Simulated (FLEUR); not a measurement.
# AlCo3 (Pm-3m) in FLEUR: notebook

One crystal, AlCo3, is run at these levels: r2SCAN; tasks: band structure, equation of state.

Program: FLEUR MaX-R8.1 (later development tree). These are calculated values, not measurements. Logs are shortened: lines on timing, memory, paths and dates and some standing lists are left out, and cuts for length are marked.

### Step 1. The structure

Symmetry: Pm-3m, No. 221, cubic system. The conventional cell has a = 3.575 Å, b = 3.575 Å, c = 3.575 Å, α = 90.00°, β = 90.00°, γ = 90.00°. Co (site symmetry 4/mmm) is surrounded by 8 Co at 2.53 Å and 4 Al at 2.53 Å. Al (site symmetry m-3m) has 12 Co at 2.53 Å as nearest neighbours.

The cell comes from a database or a generator and needn't be the stable form of this composition.

### Step 2. Band structure, r2SCAN, collinear spin, ferromagnetic start

File inp.xml:

```xml
<?xml version="1.0" encoding="UTF-8" standalone="no"?>
<fleurInput fleurInputVersion="0.39">
   <comment>
      AlCo3                                                                                               
   </comment>
   <calculationSetup>
      <cutoffs Kmax="4.43" Gmax="13.7" GmaxXC="13.7" numbands="0"/>
      <scfLoop itmax="80" minDistance="0.0001" maxIterBroyd="30" imix="Anderson" alpha="0.05" precondParam="0.0" spinf="2.0" sdNocoIR="T"/>
      <coreElectrons ctail="F" frcor="F" kcrel="0" coretail_lmax="0"/>
      <xcFunctional name="LibXC" relativisticCorrections="F">
         <LibXCName exchange="mgga_x_r2scan" correlation="mgga_c_r2scan"/>
         <AuxGGA exchange="117" correlation="130"/>
      </xcFunctional>
      <magnetism jspins="2"/>
      <soc l_soc="F" theta="0.0" phi="0.0" spav="F"/>
      <expertModes spex="0" secvar="F"/>
      <geometryOptimization l_f="F" forcealpha="1.0" forcemix="BFGS" epsdisp="0.00001" epsforce="0.00001"/>
      <ldaU l_linMix="F" mixParam="0.05" spinf="1.0"/>
   </calculationSetup>
   <cell>
      <bzIntegration valenceElectrons="62.0" mode="hist" fermiSmearingEnergy="0.00183747">
         <kPointListSelection listName="default-1"/>
         <!-- k-points included here -->
         <xi:include xmlns:xi="http://www.w3.org/2001/XInclude" href="kpts.xml"> </xi:include>
[... 37 lines left out ...]
         <energyParameters s="3" p="3" d="3" f="4"/>
         <lo type="SCLO" l="0" n="2" eDeriv="0"/>
         <lo type="SCLO" l="1" n="2" eDeriv="0"/>
         <lo type="SCLO" l="2" n="3" eDeriv="2"/>
         <lo type="SCLO" l="3" n="4" eDeriv="2"/>
      </species>
   </atomSpecies>
   <atomGroups>
      <atomGroup species="Cobalt (Co2.001">
         <relPos label="                   1">.0000000000 1.000/2.000 1.000/2.000</relPos>
         <relPos label="                   2">1.000/2.000 .0000000000 1.000/2.000</relPos>
         <relPos label="                   3">1.000/2.000 1.000/2.000 .0000000000</relPos>
         <force calculate="T" relaxXYZ="TTT"/>
      </atomGroup>
      <atomGroup species="Aluminum (Al)">
         <relPos label="                   4">.0000000000 .0000000000 .0000000000</relPos>
         <force calculate="T" relaxXYZ="TTT"/>
      </atomGroup>
   </atomGroups>
   <output dos="F" band="F" slice="F">
      <checks vchk="F" cdinf="F"/>
      <bandDOS minEnergy="-.5*Htr" maxEnergy="0.5*Htr" sigma="0.015" storeEVData="T"/>
      <vacuumDOS vacdos="F" integ="F" star="F" nstars="0" locx1="0.0" locy1="0.0" locx2="0.0" locy2="0.0" nstm="0" tworkf="0.0"/>
      <unfoldingBand unfoldBand="F" supercellX="1" supercellY="1" supercellZ="1"/>
      <plotting iplot="0" polar="F">
         <plot TwoD="T" vec1="  1.0  0.0  0.0" vec2="  0.0  1.0  0.0" vec3="  0.0  0.0  1.0" zero="  0.0  0.0  0.0" file="plot"/>
      </plotting>
      <chargeDensitySlicing numkpt="0" minEigenval="0.0" maxEigenval="0.0" nnne="0" pallst="F"/>
      <specialOutput eonly="F"/>
      <moessbauerParams electricFieldGradient="T" isomerShift="T" coreHyperfine="T" valenceHyperfine="T"/>
      <magneticCircularDichroism mcd="F" energyLo="-10.0" energyUp="0.0"/>
   </output>
  <!-- We include the file relax.xml here to enable relaxations (see documentation) -->
  <xi:include xmlns:xi="http://www.w3.org/2001/XInclude" href="relax.xml"> <xi:fallback/> </xi:include>
</fleurInput>
```

File crystal.txt:

```
AlCo3
&input cartesian=F /
3.5749480000  0.0000000000  0.0000000000
0.0000000000  3.5749480000  0.0000000000
0.0000000000  0.0000000000  3.5749480000
1.8897261246
1.0 1.0 1.0

4
27 0.0000000000  0.5000000000  0.5000000000 : 2.001
27 0.5000000000  0.0000000000  0.5000000000 : 2.001
27 0.5000000000  0.5000000000  0.0000000000 : 2.001
13 0.0000000000  0.0000000000  0.0000000000

&kpt div1=8 div2=8 div3=8 gamma=T /
```

File inp.xml (bands):

```
<?xml version="1.0" encoding="UTF-8" standalone="no"?>
<fleurInput fleurInputVersion="0.39">
   <comment>
      AlCo3                                                                                               
   </comment>
   <calculationSetup>
      <cutoffs Kmax="4.43" Gmax="13.7" GmaxXC="13.7" numbands="0"/>
      <scfLoop itmax="80" minDistance="0.0001" maxIterBroyd="30" imix="Anderson" alpha="0.05" precondParam="0.0" spinf="2.0" sdNocoIR="T"/>
      <coreElectrons ctail="F" frcor="F" kcrel="0" coretail_lmax="0"/>
      <xcFunctional name="LibXC" relativisticCorrections="F">
         <LibXCName exchange="mgga_x_r2scan" correlation="mgga_c_r2scan"/>
         <AuxGGA exchange="117" correlation="130"/>
      </xcFunctional>
      <magnetism jspins="2"/>
      <soc l_soc="F" theta="0.0" phi="0.0" spav="F"/>
      <expertModes spex="0" secvar="F"/>
      <geometryOptimization l_f="F" forcealpha="1.0" forcemix="BFGS" epsdisp="0.00001" epsforce="0.00001"/>
      <ldaU l_linMix="F" mixParam="0.05" spinf="1.0"/>
   </calculationSetup>
   <cell>
      <bzIntegration valenceElectrons="62.0" mode="hist" fermiSmearingEnergy="0.00183747">
         <kPointListSelection listName="path-1"/>
         <!-- k-points included here -->
         <xi:include xmlns:xi="http://www.w3.org/2001/XInclude" href="kpts.xml"> </xi:include>
      </bzIntegration>
[... 36 lines left out ...]
         <energyParameters s="3" p="3" d="3" f="4"/>
         <lo type="SCLO" l="0" n="2" eDeriv="0"/>
         <lo type="SCLO" l="1" n="2" eDeriv="0"/>
         <lo type="SCLO" l="2" n="3" eDeriv="2"/>
         <lo type="SCLO" l="3" n="4" eDeriv="2"/>
      </species>
   </atomSpecies>
   <atomGroups>
      <atomGroup species="Cobalt (Co2.001">
         <relPos label="                   1">.0000000000 1.000/2.000 1.000/2.000</relPos>
         <relPos label="                   2">1.000/2.000 .0000000000 1.000/2.000</relPos>
         <relPos label="                   3">1.000/2.000 1.000/2.000 .0000000000</relPos>
         <force calculate="T" relaxXYZ="TTT"/>
      </atomGroup>
      <atomGroup species="Aluminum (Al)">
         <relPos label="                   4">.0000000000 .0000000000 .0000000000</relPos>
         <force calculate="T" relaxXYZ="TTT"/>
      </atomGroup>
   </atomGroups>
   <output dos="F" band="T" slice="F">
      <checks vchk="F" cdinf="F"/>
      <bandDOS minEnergy="-.5*Htr" maxEnergy="0.5*Htr" sigma="0.015" storeEVData="T"/>
      <vacuumDOS vacdos="F" integ="F" star="F" nstars="0" locx1="0.0" locy1="0.0" locx2="0.0" locy2="0.0" nstm="0" tworkf="0.0"/>
      <unfoldingBand unfoldBand="F" supercellX="1" supercellY="1" supercellZ="1"/>
      <plotting iplot="0" polar="F">
         <plot TwoD="T" vec1="  1.0  0.0  0.0" vec2="  0.0  1.0  0.0" vec3="  0.0  0.0  1.0" zero="  0.0  0.0  0.0" file="plot"/>
      </plotting>
      <chargeDensitySlicing numkpt="0" minEigenval="0.0" maxEigenval="0.0" nnne="0" pallst="F"/>
      <specialOutput eonly="F"/>
      <moessbauerParams electricFieldGradient="T" isomerShift="T" coreHyperfine="T" valenceHyperfine="T"/>
      <magneticCircularDichroism mcd="F" energyLo="-10.0" energyUp="0.0"/>
   </output>
  <!-- We include the file relax.xml here to enable relaxations (see documentation) -->
  <xi:include xmlns:xi="http://www.w3.org/2001/XInclude" href="relax.xml"> <xi:fallback/> </xi:include>
</fleurInput>
```

Potentials or basis: all-electron, FLAPW.

Run with:

```console
$ inpgen -f crystal.txt -profile fastHighL
$ # inp.xml edited to the form shown
$ fleur_MPI
$ fleur_MPI   # second run, on inp.xml (bands)
```

What it wrote:

```text
Welcome to FLEUR        (www.flapw.de)
      MaX-Release 8.1          (www.max-centre.eu)
 func_ids         498         497         498         497
 MetaGGA potential functional detected - V_tau will be computed
 Auxiliary Potential for radial basis: exchange=         117  correlation=         130
The functional 'Re-regularized SCAN exchange by Furness et al' is an exchange functional, it belongs to the 'MGGA' family and is defined in the reference(s):
[1] J. W. Furness, A. D. Kaplan, J. Ning, J. P. Perdew, and J. Sun.,  J. Phys. Chem. Lett. 11, 8208-8215 (2020)
[2] J. W. Furness, A. D. Kaplan, J. Ning, J. P. Perdew, and J. Sun.,  J. Phys. Chem. Lett. 11, 9248-9248 (2020)
The functional 'Re-regularized SCAN correlation by Furness et al' is a correlation functional, it belongs to the 'MGGA' family and is defined in the reference(s):
[1] J. W. Furness, A. D. Kaplan, J. Ning, J. P. Perdew, and J. Sun.,  J. Phys. Chem. Lett. 11, 8208-8215 (2020)
[2] J. W. Furness, A. D. Kaplan, J. Ning, J. P. Perdew, and J. Sun.,  J. Phys. Chem. Lett. 11, 9248-9248 (2020)
 Using same functional for VXC and EXC

 ========== k-point set info ==========
 Selected k-point list: default-1
 k-point list type: mesh
 8 x 8 x 8
 Number of k points: 35

 ------------Calculation Setup---------------------------
 Number of MPI-tasks      :            1
 Number of PE/node        :            1
 Number of OMP-threads    :            1
 Most efficient MPI parallelization for:
           1           5           7          35
 Additional eigenvalue parallelization possible
 Number of basis functions:          608
 Approximate size of matrices (H+S) per k-point:         0.006 GB
 --------------------------------------------------------
The functional 'Hammer, Hansen, and Norskov' is an exchange functional, it belongs to the 'GGA' family and is defined in the reference(s):
[... 6 lines left out ...]
 Reset of history
 Reset of history
 Iteration:     1   Distance:      25.61301612 me/bohr^3
The functional 'Hammer, Hansen, and Norskov' is an exchange functional, it belongs to the 'GGA' family and is defined in the reference(s):
[1] B. Hammer, L. B. Hansen, and J. K. Nørskov.,  Phys. Rev. B 59, 7413 (1999)
The functional 'Perdew, Burke & Ernzerhof' is a correlation functional, it belongs to the 'GGA' family and is defined in the reference(s):
[1] J. P. Perdew, K. Burke, and M. Ernzerhof.,  Phys. Rev. Lett. 77, 3865 (1996)
[2] J. P. Perdew, K. Burke, and M. Ernzerhof.,  Phys. Rev. Lett. 78, 1396 (1997)
 Using same functional for VXC and EXC
 Iteration:     2   Distance:      24.20615907 me/bohr^3
The functional 'Hammer, Hansen, and Norskov' is an exchange functional, it belongs to the 'GGA' family and is defined in the reference(s):
[1] B. Hammer, L. B. Hansen, and J. K. Nørskov.,  Phys. Rev. B 59, 7413 (1999)
The functional 'Perdew, Burke & Ernzerhof' is a correlation functional, it belongs to the 'GGA' family and is defined in the reference(s):
[1] J. P. Perdew, K. Burke, and M. Ernzerhof.,  Phys. Rev. Lett. 77, 3865 (1996)
[2] J. P. Perdew, K. Burke, and M. Ernzerhof.,  Phys. Rev. Lett. 78, 1396 (1997)
 Using same functional for VXC and EXC
 Iteration:     3   Distance:      22.86306000 me/bohr^3
The functional 'Hammer, Hansen, and Norskov' is an exchange functional, it belongs to the 'GGA' family and is defined in the reference(s):
[1] B. Hammer, L. B. Hansen, and J. K. Nørskov.,  Phys. Rev. B 59, 7413 (1999)
The functional 'Perdew, Burke & Ernzerhof' is a correlation functional, it belongs to the 'GGA' family and is defined in the reference(s):
[1] J. P. Perdew, K. Burke, and M. Ernzerhof.,  Phys. Rev. Lett. 77, 3865 (1996)
[2] J. P. Perdew, K. Burke, and M. Ernzerhof.,  Phys. Rev. Lett. 78, 1396 (1997)
 Using same functional for VXC and EXC
 Iteration:     4   Distance:      13.72788919 me/bohr^3
The functional 'Hammer, Hansen, and Norskov' is an exchange functional, it belongs to the 'GGA' family and is defined in the reference(s):
[1] B. Hammer, L. B. Hansen, and J. K. Nørskov.,  Phys. Rev. B 59, 7413 (1999)
The functional 'Perdew, Burke & Ernzerhof' is a correlation functional, it belongs to the 'GGA' family and is defined in the reference(s):
[1] J. P. Perdew, K. Burke, and M. Ernzerhof.,  Phys. Rev. Lett. 77, 3865 (1996)
[2] J. P. Perdew, K. Burke, and M. Ernzerhof.,  Phys. Rev. Lett. 78, 1396 (1997)
 Using same functional for VXC and EXC
 Iteration:     5   Distance:       4.16742136 me/bohr^3
The functional 'Hammer, Hansen, and Norskov' is an exchange functional, it belongs to the 'GGA' family and is defined in the reference(s):
[1] B. Hammer, L. B. Hansen, and J. K. Nørskov.,  Phys. Rev. B 59, 7413 (1999)
The functional 'Perdew, Burke & Ernzerhof' is a correlation functional, it belongs to the 'GGA' family and is defined in the reference(s):
[1] J. P. Perdew, K. Burke, and M. Ernzerhof.,  Phys. Rev. Lett. 77, 3865 (1996)
[2] J. P. Perdew, K. Burke, and M. Ernzerhof.,  Phys. Rev. Lett. 78, 1396 (1997)
 Using same functional for VXC and EXC
 Iteration:     6   Distance:       4.13973985 me/bohr^3
The functional 'Hammer, Hansen, and Norskov' is an exchange functional, it belongs to the 'GGA' family and is defined in the reference(s):
[1] B. Hammer, L. B. Hansen, and J. K. Nørskov.,  Phys. Rev. B 59, 7413 (1999)
The functional 'Perdew, Burke & Ernzerhof' is a correlation functional, it belongs to the 'GGA' family and is defined in the reference(s):
[1] J. P. Perdew, K. Burke, and M. Ernzerhof.,  Phys. Rev. Lett. 77, 3865 (1996)
[2] J. P. Perdew, K. Burke, and M. Ernzerhof.,  Phys. Rev. Lett. 78, 1396 (1997)
 Using same functional for VXC and EXC
[... 166 lines left out ...]
[2] J. P. Perdew, K. Burke, and M. Ernzerhof.,  Phys. Rev. Lett. 78, 1396 (1997)
 Using same functional for VXC and EXC
 Iteration:    31   Distance:       0.00012639 me/bohr^3
The functional 'Hammer, Hansen, and Norskov' is an exchange functional, it belongs to the 'GGA' family and is defined in the reference(s):
[1] B. Hammer, L. B. Hansen, and J. K. Nørskov.,  Phys. Rev. B 59, 7413 (1999)
The functional 'Perdew, Burke & Ernzerhof' is a correlation functional, it belongs to the 'GGA' family and is defined in the reference(s):
[1] J. P. Perdew, K. Burke, and M. Ernzerhof.,  Phys. Rev. Lett. 77, 3865 (1996)
[2] J. P. Perdew, K. Burke, and M. Ernzerhof.,  Phys. Rev. Lett. 78, 1396 (1997)
 Using same functional for VXC and EXC
 Iteration:    32   Distance:       0.00012696 me/bohr^3
The functional 'Hammer, Hansen, and Norskov' is an exchange functional, it belongs to the 'GGA' family and is defined in the reference(s):
[1] B. Hammer, L. B. Hansen, and J. K. Nørskov.,  Phys. Rev. B 59, 7413 (1999)
The functional 'Perdew, Burke & Ernzerhof' is a correlation functional, it belongs to the 'GGA' family and is defined in the reference(s):
[1] J. P. Perdew, K. Burke, and M. Ernzerhof.,  Phys. Rev. Lett. 77, 3865 (1996)
[2] J. P. Perdew, K. Burke, and M. Ernzerhof.,  Phys. Rev. Lett. 78, 1396 (1997)
 Using same functional for VXC and EXC
 Iteration:    33   Distance:       0.00012542 me/bohr^3
The functional 'Hammer, Hansen, and Norskov' is an exchange functional, it belongs to the 'GGA' family and is defined in the reference(s):
[1] B. Hammer, L. B. Hansen, and J. K. Nørskov.,  Phys. Rev. B 59, 7413 (1999)
The functional 'Perdew, Burke & Ernzerhof' is a correlation functional, it belongs to the 'GGA' family and is defined in the reference(s):
[1] J. P. Perdew, K. Burke, and M. Ernzerhof.,  Phys. Rev. Lett. 77, 3865 (1996)
[2] J. P. Perdew, K. Burke, and M. Ernzerhof.,  Phys. Rev. Lett. 78, 1396 (1997)
 Using same functional for VXC and EXC
 Iteration:    34   Distance:       0.00012016 me/bohr^3
The functional 'Hammer, Hansen, and Norskov' is an exchange functional, it belongs to the 'GGA' family and is defined in the reference(s):
[1] B. Hammer, L. B. Hansen, and J. K. Nørskov.,  Phys. Rev. B 59, 7413 (1999)
The functional 'Perdew, Burke & Ernzerhof' is a correlation functional, it belongs to the 'GGA' family and is defined in the reference(s):
[1] J. P. Perdew, K. Burke, and M. Ernzerhof.,  Phys. Rev. Lett. 77, 3865 (1996)
[2] J. P. Perdew, K. Burke, and M. Ernzerhof.,  Phys. Rev. Lett. 78, 1396 (1997)
 Using same functional for VXC and EXC
 Iteration:    35   Distance:       0.00007019 me/bohr^3

 ********************************************************************
 Run finished successfully
 Stop message:
   all done
 ********************************************************************
```

It took 4.8 min on 1 thread of Intel Xeon 6975P-C (Granite Rapids), shared host; peak memory 0.15 GiB.

Results:

* Free energy: -120377.5571 eV
* Band gap along the path: none (metal or under the smearing width)
* Net moment: 4.35 μB per cell
* Site moments: Co +1.60; Al -0.13 μB
* Valence electrons inside the program's atomic spheres: Co 15.83; Al 9.43 (radii Co 2.21, Al 2.21 bohr)

Levels at the corners of the path, in eV from the Fermi level:
Spin up:
| point | band 30 | band 31 | band 32 | band 33 | band 34 | band 35 | band 36 | band 37 |
| --- | --- | --- | --- | --- | --- | --- | --- | --- |
| Γ | -1.07 | -1.07 | -1.07 | 0.54 | 0.54 | 0.54 | 6.40 | 6.40 |
| X | -2.43 | -2.24 | -1.76 | -1.07 | 5.27 | 5.27 | 5.40 | 5.40 |
| M | -2.35 | -2.31 | -2.06 | -1.67 | 0.06 | 0.06 | 8.02 | 8.11 |
| Γ | -1.07 | -1.07 | -1.07 | 0.54 | 0.54 | 0.54 | 6.40 | 6.40 |
| R | -2.45 | -2.45 | -1.21 | -1.21 | -1.21 | -0.69 | 2.96 | 3.78 |
| X | -2.43 | -2.24 | -1.76 | -1.07 | 5.27 | 5.27 | 5.40 | 5.40 |
| M | -2.35 | -2.31 | -2.06 | -1.67 | 0.06 | 0.06 | 8.02 | 8.11 |
| R | -2.45 | -2.45 | -1.21 | -1.21 | -1.21 | -0.69 | 2.96 | 3.78 |
Spin down:
| point | band 25 | band 26 | band 27 | band 28 | band 29 | band 30 | band 31 | band 32 | band 33 | band 34 |
| --- | --- | --- | --- | --- | --- | --- | --- | --- | --- | --- |
| Γ | -0.20 | -0.20 | 0.18 | 0.18 | 0.18 | 0.63 | 0.71 | 0.71 | 1.15 | 1.15 |
| X | -1.64 | -1.16 | -0.73 | -0.33 | -0.15 | -0.15 | -0.14 | 0.78 | 1.15 | 5.64 |
| M | -1.47 | -1.47 | -0.82 | -0.39 | -0.34 | -0.34 | 0.00 | 0.41 | 0.45 | 1.89 |
| Γ | -0.20 | -0.20 | 0.18 | 0.18 | 0.18 | 0.63 | 0.71 | 0.71 | 1.15 | 1.15 |
| R | -1.54 | -1.54 | -1.06 | -0.23 | -0.23 | -0.23 | 0.30 | 0.30 | 0.82 | 0.82 |
| X | -1.64 | -1.16 | -0.73 | -0.33 | -0.15 | -0.15 | -0.14 | 0.78 | 1.15 | 5.64 |
| M | -1.47 | -1.47 | -0.82 | -0.39 | -0.34 | -0.34 | 0.00 | 0.41 | 0.45 | 1.89 |
| R | -1.54 | -1.54 | -1.06 | -0.23 | -0.23 | -0.23 | 0.30 | 0.30 | 0.82 | 0.82 |

Core levels (eV from the Fermi level):
```tsv
atom	levels
1 Co	1s1/2 -7585.1, 2s1/2 -892.0, 2p1/2 -772.5, 2p3/2 -757.7
2 Co	1s1/2 -7585.1, 2s1/2 -892.0, 2p1/2 -772.5, 2p3/2 -757.7
3 Co	1s1/2 -7585.1, 2s1/2 -892.0, 2p1/2 -772.5, 2p3/2 -757.7
4 Al	1s1/2 -1505.3
```

Caveat: the meta-GGA is that of a development version, with a GGA for the radial functions and cores and without core tails.

(Continued in part 2 of 2.)
